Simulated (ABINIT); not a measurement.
Set up this calculation in ABINIT 10.8.3 (patched build), as the native input.

* Task: band structure
* Functional: PBEsol
* Potentials or basis: PseudoDojo NC SR PBEsol v0.4.1 standard
* Cutoff: 1252 eV
* k mesh: 10 × 10 × 10
* Occupations: fermi-dirac, width 0.05 eV
* Spin: no spin polarisation

Crystal: TaCuN2.

```
CELL_PARAMETERS angstrom
1.56800 0.90529 5.81267
-1.56800 0.90529 5.81267
0.00000 -1.81057 5.81267
ATOMIC_POSITIONS crystal
Ta 0.50000 0.50000 0.50000
Cu 0.00000 0.00000 0.00000
N 0.88100 0.88100 0.88100
N 0.11900 0.11900 0.11900
```

These files were run (other wordings do the same):

run.abi

```
# Datasets: ground state, then fixed potential
ndtset 2

# Pseudopotentials
pp_dirpath "./"
pseudos "Ta.upf, Cu.upf, N.upf"

# Structure
acell 3*1.0
rprim
     2.9630905634     1.7107411344    10.9843480538
    -2.9630905634     1.7107411344    10.9843480538
     0.0000000000    -3.4214822689    10.9843480538
ntypat 3
znucl 73 29 7
natom 4
typat 1 2 3 3
xred
     0.5000000000     0.5000000000     0.5000000000
     0.0000000000     0.0000000000     0.0000000000
     0.8810000000     0.8810000000     0.8810000000
     0.1190000000     0.1190000000     0.1190000000

# Plane-wave basis
ecut 46.0

# Exchange and correlation
ixc -116133

# Bands and occupations
occopt 3
tsmear 0.05 eV

# SCF cycle
nstep 100

# Output
iomode 3
prtwf 0
prteig 0
prtebands 0
enunit 1
prtden1 1

# Dataset 1
kptopt1 1
ngkpt1 10 10 10
nshiftk1 1
shiftk1 0.0 0.0 0.0
nband1 26
tolvrs1 1.0e-10

# Dataset 2: bands along G-L-B1
iscf2 -2
getden2 1
nband2 32
nbdbuf2 4
tolwfr2 1.0e-11
kptopt2 -2
ndivsm2 8
prteig2 1
kptbounds2
     0.0000000000     0.0000000000     0.0000000000
     0.5000000000     0.0000000000     0.0000000000
     0.5000000000     0.1828373646    -0.1828373646
```

Potentials or basis: PseudoDojo NC SR PBEsol v0.4.1 standard.

Run with:

```console
$ mpirun --bind-to none -np 4 abinit run.abi > log 2>&1
```

It gave:

* Pressure: 16.6 GPa
* Largest force: 6.323 eV/Å
* Band gap on the k mesh: 0.95 eV, indirect (least direct gap 1.40 eV)
* Band gap along the path: 1.32 eV, indirect (least direct gap 1.40 eV)
* Valence electrons inside the program's atomic spheres: Ta 9.27; Cu 17.25; N 5.43

Caveat: spin-orbit coupling is left out, which moves the levels of the heavy elements; forces of over 1 eV/Å show positions far from the minimum, so gaps and moduli don't describe the material at rest.

It took 12 min on 4 MPI ranks on Arm Neoverse V1 (shared host), peak memory 0.92 GiB a rank.
